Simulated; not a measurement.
A crystal relaxed with r2SCAN has space group P6_3mc (No. 186) and a = 3.995 Å, c = 6.583 Å.

```csv
atom,site,x,y,z
Ga,2b,0.3333,0.6667,0.0000
Xx,2b,0.3333,0.6667,0.3740
```

With r2SCAN the gap is 0.97 eV and direct, at Γ. With HSE06 the gap is 1.36 eV and direct, at Γ. The PBE gap is direct at Γ: 0.47 eV. Meshes: r2SCAN 12×12×4, HSE06 6×6×4, PBE 12×12×4.

Problem. Which element is Xx?
A. N
B. Sb
C. As
D. P

Solution. C. Xx is As: GaAs (P6_3mc) from a database structure. Around Ga lie 4 As at 2.45–2.46 Å; around As lie 4 Ga at 2.45–2.46 Å.

The values are computed, spin-unpolarised, and not measurements.

Spin-orbit coupling is left out.

The meshes of the hybrids are coarse, so their gaps aren't converged to the digits shown.

Cost: 7 timed runs behind this (inputs of 4 atoms) took 15 s to 5.8 min of wall time each (median 46 s), on 2 threads of Arm Neoverse N1. The hosts were shared with other jobs. The program was a development build.
